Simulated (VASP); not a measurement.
# HfSi2 (Cmcm) in VASP: relaxation of cell and atoms with vdW-DF

Aim: the relaxation of cell and atoms of HfSi2 with vdW-DF.

Program: VASP 6.6.1. These are calculated values, not measurements. Logs are shortened: lines on timing, memory, paths and dates and some standing lists are left out, and cuts for length are marked.

## (1) The structure

Symmetry: Cmcm, No. 63, orthorhombic system. Conventional cell: a = 3.672 Å, b = 14.570 Å, c = 3.641 Å, α = 90.00°, β = 90.00°, γ = 90.00°. Hf (site symmetry m2m) has 10 Si at 2.67 to 3.02 Å as nearest neighbours. Si (site symmetry m2m) is surrounded by 4 Si at 2.59 Å and 4 Hf at 2.78 to 2.79 Å. Around Si (site symmetry m2m) lie 2 Si at 2.50 Å and 4 Hf at 2.67 Å.

## (2) Relaxation of cell and atoms, vdW-DF

The input, INCAR:

```
PREC     = Accurate       # precision mode
ENCUT    = 600            # plane-wave cutoff, eV
EDIFF    = 1E-6           # SCF threshold, eV
ISMEAR   = -1             # smearing method
SIGMA    = 0.05           # smearing width, eV
LREAL    = False          # projectors in reciprocal space
LASPH    = True           # aspherical terms in the spheres
NELM     = 100            # most SCF steps
ALGO     = Normal         # electronic algorithm
ISIF     = 3              # what is computed and relaxed
LWAVE    = False          # write WAVECAR
LCHARG   = False          # write CHGCAR
GGA      = RE             # functional
LUSE_VDW = True         
AGGAC    = 0.0          
IBRION   = 2              # ionic algorithm
NSW      = 60             # ionic steps
EDIFFG   = -0.02          # ionic threshold
```

The input, KPOINTS:

```
regular mesh
0
Gamma
  8 8 7
```

The input, POSCAR:

```
HfSi2
1.0
    1.8360000000     -7.2850000000      0.0000000000
    1.8360000000      7.2850000000      0.0000000000
    0.0000000000      0.0000000000      3.6410000000
Hf Si
2 4
Direct
    0.1060000000      0.8940000000      0.2500000000
    0.8940000000      0.1060000000      0.7500000000
    0.7500000000      0.2500000000      0.2500000000
    0.2500000000      0.7500000000      0.7500000000
    0.4410000000      0.5590000000      0.2500000000
    0.5590000000      0.4410000000      0.7500000000
```

Potentials or basis: VASP PAW PBE potentials, release 64 (Hf_pv, Si).

Launch:

```console
> cat potpaw_PBE.64/Hf_pv/POTCAR potpaw_PBE.64/Si/POTCAR > POTCAR
> mpirun -np 1 vasp_std > vasp.out
```

OUTCAR:

```text
PREC = Accurate
   ENCUT = 600
   EDIFF = 1E-6
   ISMEAR = -1
   LREAL = False
   LASPH = True
   NELM = 100
   ISIF = 3
   GGA = RE
   IBRION = 2
   NSW = 60
   EDIFFG = -0.02

 ion  position               nearest neighbor table
   1  0.106  0.894  0.250-   6 2.67   6 2.67   6 2.67   6 2.67   4 2.78   4 2.78   3 2.79   3 2.79
                             5 3.02   5 3.02   2 3.59   2 3.59
   2  0.894  0.106  0.750-   5 2.67   5 2.67   5 2.67   5 2.67   3 2.78   3 2.78   4 2.79   4 2.79
                             6 3.02   6 3.02   1 3.59   1 3.59
   3  0.750  0.250  0.250-   4 2.59   4 2.59   4 2.59   4 2.59   2 2.78   2 2.78   1 2.79   1 2.79

   4  0.250  0.750  0.750-   3 2.59   3 2.59   3 2.59   3 2.59   1 2.78   1 2.78   2 2.79   2 2.79

   5  0.441  0.559  0.250-   6 2.50   6 2.50   2 2.67   2 2.67   2 2.67   2 2.67   1 3.02   1 3.02

   6  0.559  0.441  0.750-   5 2.50   5 2.50   1 2.67   1 2.67   1 2.67   1 2.67   2 3.02   2 3.02

  LATTYP: Found a base centered orthorhombic cell.
 ALAT       =     3.6720000000
 B/A-ratio  =     3.9678649237
 C/A-ratio  =     0.9915577342

  Lattice vectors:

 A1 = (   1.8360000000,  -7.2850000000,   0.0000000000)
 A2 = (   1.8360000000,   7.2850000000,   0.0000000000)
 A3 = (   0.0000000000,   0.0000000000,   3.6410000000)

Analysis of symmetry for initial positions (statically):
=====================================================================
 Subroutine PRICEL returns:
 Original cell was already a primitive cell.

 Routine SETGRP: Setting up the symmetry group for a
 base centered orthorhombic supercell.

 Subroutine GETGRP returns: Found  8 space group operations
 (whereof  4 operations were pure point group operations)
 out of a pool of  8 trial point group operations.

The static configuration has the point symmetry C_2h.
 The point group associated with its full space group is D_2h.

Analysis of symmetry for dynamics (positions and initial velocities):
=====================================================================
 Subroutine PRICEL returns:
 Original cell was already a primitive cell.

 Routine SETGRP: Setting up the symmetry group for a
 base centered orthorhombic supercell.

 Subroutine GETGRP returns: Found  8 space group operations
 (whereof  4 operations were pure point group operations)
 out of a pool of  8 trial point group operations.

The dynamic configuration has the point symmetry C_2h.
 The point group associated with its full space group is D_2h.

 Subroutine INISYM returns: Found  8 space group operations
 (whereof  4 operations are pure point group operations),
 and found     1 'primitive' translations

----------------------------------------------------------------------------------------

                                     Primitive cell

  volume of cell :      97.3986

  direct lattice vectors                    reciprocal lattice vectors
     1.836000000 -7.285000000  0.000000000     0.272331155 -0.068634180  0.000000000
     1.836000000  7.285000000  0.000000000     0.272331155  0.068634180  0.000000000
     0.000000000  0.000000000  3.641000000     0.000000000  0.000000000  0.274649821

  length of vectors
     7.512797149  7.512797149  3.641000000     0.280846770  0.280846770  0.274649821

  position of ions in fractional coordinates (direct lattice)
     0.106000000  0.894000000  0.250000000
     0.894000000  0.106000000  0.750000000
     0.750000000  0.250000000  0.250000000
     0.250000000  0.750000000  0.750000000
     0.441000000  0.559000000  0.250000000
     0.559000000  0.441000000  0.750000000

  ion indices of the primitive-cell ions
   primitive index   ion index
                 1           1
                 2           2
                 3           3
                 4           4
                 5           5
                 6           6

----------------------------------------------------------------------------------------

 KPOINTS: regular mesh

Automatic generation of k-mesh.
 Grid dimensions read from file:
 generate k-points for:    8    8    7

 Generating k-lattice:

  Cartesian coordinates                     Fractional coordinates (reciprocal lattice)
     0.034041394 -0.008579272  0.000000000     0.125000000  0.000000000  0.000000000
     0.034041394  0.008579272  0.000000000     0.000000000  0.125000000  0.000000000
     0.000000000  0.000000000  0.039235689     0.000000000  0.000000000  0.142857143

  Length of vectors
     0.035105846  0.035105846  0.039235689

  Shift w.r.t. Gamma in fractional coordinates (k-lattice)
     0.000000000  0.000000000  0.000000000

 Subroutine IBZKPT returns following result:
 ===========================================

 Found     84 irreducible k-points:

 Following reciprocal coordinates:
            Coordinates               Weight
  0.000000  0.000000  0.000000      1.000000
  0.125000  0.000000  0.000000      4.000000
  0.250000  0.000000  0.000000      4.000000
  0.375000  0.000000  0.000000      4.000000
  0.500000  0.000000  0.000000      2.000000
  0.125000  0.125000  0.000000      2.000000
[... 16 lines left out ...]
  0.125000  0.000000  0.142857      8.000000
  0.250000  0.000000  0.142857      8.000000
 [... further k-points ...]
   k-points           NKPTS =     84   k-points in BZ     NKDIM =     84   number of bands    NBANDS=     22
   number of dos      NEDOS =    301   number of ions     NIONS =      6
   total plane-waves  NPLWV = 108000
   dimension x,y,z NGX =    60 NGY =   60 NGZ =   30
   dimension x,y,z NGXF=   120 NGYF=  120 NGZF=   60
   ions per type =               2   4
   NGX,Y,Z   is equivalent  to a cutoff of  13.28, 13.28, 13.70 a.u.
   NGXF,Y,Z  is equivalent  to a cutoff of  26.55, 26.55, 27.40 a.u.
 SYSTEM =  unknown system
   PREC   = accura    normal or accurate (medium, high low for compatibility)
   ISTART =      0    job   : 0-new  1-cont  2-samecut
   ICHARG =      2    charge: 1-file 2-atom 10-const
   ISPIN  =      1    spin polarized calculation?
   LNONCOLLINEAR =      F non collinear calculations
   LSORBIT =      F    spin-orbit coupling
   LASPH  =      T    aspherical Exc in radial PAW
   ENCUT  =  600.0 eV  44.10 Ry    6.64 a.u.  15.00 15.00  7.27*2*pi/ulx,y,z
   NELM   =    100;   NELMIN=  2; NELMDL= -5     # of ELM steps
   EDIFF  = 0.1E-05   stopping-criterion for ELM
   LREAL  =      F    real-space projection
   EDIFFG = -.2E-01   stopping-criterion for IOM
   NSW    =     60    number of steps for IOM
   IBRION =      2    ionic relax: 0-MD 1-quasi-New 2-CG
   NFREE  =      1    steps in history (QN), initial steepest desc. (CG)
   ISIF   =      3    stress and relaxation
   ISYM   =      2    0-nonsym 1-usesym 2-fastsym
   POTIM  = 0.5000    time-step for ionic-motion
   TEBEG  =    0.0;   TEEND  =   0.0 temperature during run
   PSTRESS=    0.0 pullay stress
   NELECT =      36.0000    total number of electrons
   NUPDOWN=      -1.0000    fix difference up-down
   EMIN   =  10.00;   EMAX   =-10.00  energy-range for DOS
   EFERMI =   0.00;   METHOD = LEGACY
   ISMEAR =    -1;   SIGMA  =   0.05  broadening in eV -4-tet -1-fermi 0-gaus
   EFERMI_NEDOS =   21; number of points for ismear=-14 and -15
   IALGO  =     38    algorithm
   IMIX   =      4    mixing-type and parameters
     AMIX     =   0.40;   BMIX     =  1.00
     AMIX_MAG =   1.60;   BMIX_MAG =  1.00
  volume/ion in A,a.u.               =      16.23       109.55
  Fermi-wavevector in a.u.,A,eV,Ry     =   1.174874  2.220190 18.780521  1.380329
  Thomas-Fermi vector in A             =   2.311264
   LORBIT       =      0    0 simple, 1 ext, 2 COOP (PROOUT), +10 PAW based schemes
   GGA     = RE    functional components
   LHFCALC =     F    Hartree Fock is set to
   AEXX    =    0.0000 exact exchange contribution
   IVDW_NL    =     1    kernel type
   BPARAM     = 6.3000
   IVDW    =     0    specifies the selected vdW correction
   LEPSILON=     F    determine dielectric tensor
   LRPA    =     F    only Hartree local field effects (RPA)
 conjugate gradient relaxation of ions
 non-spin polarized calculation
  energy-cutoff  :      600.00
  volume of cell :       97.40
 maximum number of plane-waves:      3285
   NGX = 29   NGY = 29   NGZ = 15

--------------------------------------- Ionic step        1  -------------------------------------------

 number of electron      35.9999998 magnetization

 Free energy of the ion-electron system (eV)
  ---------------------------------------------------
  ext. energy  EPLUGINS =         0.00000000
  ---------------------------------------------------
  free energy    TOTEN  =       -30.71829580 eV

  energy without entropy =      -30.70537333  energy(sigma->0) =      -30.71183456

------------------------ aborting loop because EDIFF is reached ----------------------------------------

  FORCE on cell =-STRESS in cart. coord.  units (eV):
  Direction    XX          YY          ZZ          XY          YZ          ZX
  --------------------------------------------------------------------------------------
  -------------------------------------------------------------------------------------
  Total        4.6104340      3.3378035      4.0856992      0.0000000      0.0000000      0.0000000
  in kB       75.8402021     54.9058267     67.2084784      0.0000000      0.0000000      0.0000000
  external PRESSURE =      65.9848358 kB  Pullay stress =       0.0000000 kB
[... 279 lines left out ...]
Total vdW correction in eV:      4.1518737

--------------------------------------- Ionic step        8  -------------------------------------------

 number of electron      36.0000002 magnetization

 Free energy of the ion-electron system (eV)
  ---------------------------------------------------
  ext. energy  EPLUGINS =         0.00000000
  ---------------------------------------------------
  free energy    TOTEN  =       -30.88201294 eV

  energy without entropy =      -30.86750259  energy(sigma->0) =      -30.87475776

 E-fermi :   7.9454     XC(G=0): -11.0305

 val. band max:        7.9293299908   @ k =  -0.2500   0.2500   0.4286
 cond. band min:       7.9663846112   @ k =   0.1250   0.0000   0.4286
 fundamental gap:      0.0370546204
 Fermi energy:         7.9454098138

 k-point     1 :       0.0000    0.0000    0.0000
  band No.  band energies     occupation
      1     -23.1905      2.00000
      2     -23.1169      2.00000
      3     -23.1087      2.00000
      4     -23.1067      2.00000
      5     -23.0607      2.00000
      6     -23.0421      2.00000
[... 574 lines left out ...]
      6     -23.0573      2.00000
[... 14 lines left out ...]
     21       9.6963      0.00000
     22       9.9975      0.00000

 [... further k-points ...]

------------------------ aborting loop because EDIFF is reached ----------------------------------------

  FORCE on cell =-STRESS in cart. coord.  units (eV):
  Direction    XX          YY          ZZ          XY          YZ          ZX
  --------------------------------------------------------------------------------------
  -------------------------------------------------------------------------------------
  Total        0.0683457      0.0734835      0.0297294      0.0000000      0.0000000      0.0000000
  in kB        1.0676964      1.1479579      0.4644328      0.0000000      0.0000000      0.0000000
  external PRESSURE =       0.8933624 kB  Pullay stress =       0.0000000 kB
[... 21 lines left out ...]
  FREE ENERGIE OF THE ION-ELECTRON SYSTEM (eV)
  ---------------------------------------------------
  free  energy   TOTEN  =       -30.8820129431 eV

  energy  without entropy=      -30.8675025865  energy(sigma->0) =      -30.87475776

Total vdW correction in eV:      4.1509777

 reached required accuracy - stopping structural energy minimisation
```

It took 27 min on 1 thread of Intel Xeon Platinum 8488C (Sapphire Rapids), shared host; peak memory 0.97 GiB.

Results:

```yaml
Free_energy: -30.8820 eV
Relaxed_volume: 17.09 Å³/atom
Relaxed_cell: a = 7.705 Å, b = 7.705 Å, c = 3.688 Å, α = 90.00°, β = 90.00°, γ = 152.07°
Space_group_after_relaxing_to_0.05_Å: Cmcm (No. 63)
Energy_gained_by_relaxing: 27.3 meV/atom
Ionic_steps: 8
Pressure_after_relaxing: 0.1 GPa
Largest_force_after_relaxing: 0.015 eV/Å
Band_gap_on_the_k_mesh: none (metal or under the smearing width)
```

Forces on the atoms (eV/Å):
```
Hf   0.000 -0.015  0.000
Hf   0.000  0.015  0.000
Si   0.000 -0.014  0.000
Si   0.000  0.014  0.000
Si   0.000  0.002  0.000
Si   0.000 -0.002  0.000
```

Step by step:
```
step  energy change (eV)  largest force (eV/Å)  pressure (GPa)  volume (Å³)
   1              0.0000                0.7232            6.60        97.40
   2             -0.0522                0.3950           -5.13       107.13
   3             -0.1208                0.5267           -0.62       102.77
   4             -0.1453                0.3216           -0.33       102.62
   5             -0.1577                0.0388            0.10       102.42
   6             -0.1626                0.0648            0.00       102.57
   7             -0.1632                0.0765           -0.05       102.64
   8             -0.1637                0.0149            0.09       102.56
```

Final structure:
```
Hf Si
1.0
     1.85963   -7.47738    0.00000
     1.85963    7.47738    0.00000
     0.00000    0.00000    3.68780
Hf Si
2 4
Direct
  0.10693 0.89307 0.25000
  0.89307 0.10693 0.75000
  0.74945 0.25055 0.25000
  0.25055 0.74945 0.75000
  0.44704 0.55296 0.25000
  0.55296 0.44704 0.75000
```

Levels at points of the mesh, in eV from the Fermi level:
```csv
k point,band 14,band 15,band 16,band 17,band 18,band 19,band 20,band 21,band 22
"(0.00, 0.00, 0.00)",-2.70,-2.48,-2.46,-2.30,-0.16,1.37,1.38,1.51,1.84
"(0.50, 0.00, 0.00)",-2.56,-2.02,-1.43,-0.79,-0.46,-0.35,0.65,0.87,2.09
"(0.50, 0.50, 0.00)",-2.68,-2.58,-2.09,-1.58,0.24,1.28,1.29,1.63,1.90
```

Caveat: the PAW data sets were made with another functional, which shifts forces and pressure a little.

## (3) For comparison

An earlier run on the cell as given: functional PBE; potentials or basis VASP PAW PBE potentials, release 64 (Hf_pv, Si); cutoff 520 eV; k mesh 8 × 8 × 7; occupations fermi-dirac, width 0.05 eV; no spin polarisation.

- Pressure: 1.2 GPa
- Largest force: 0.672 eV/Å
- Band gap on the k mesh: none (metal or under the smearing width)
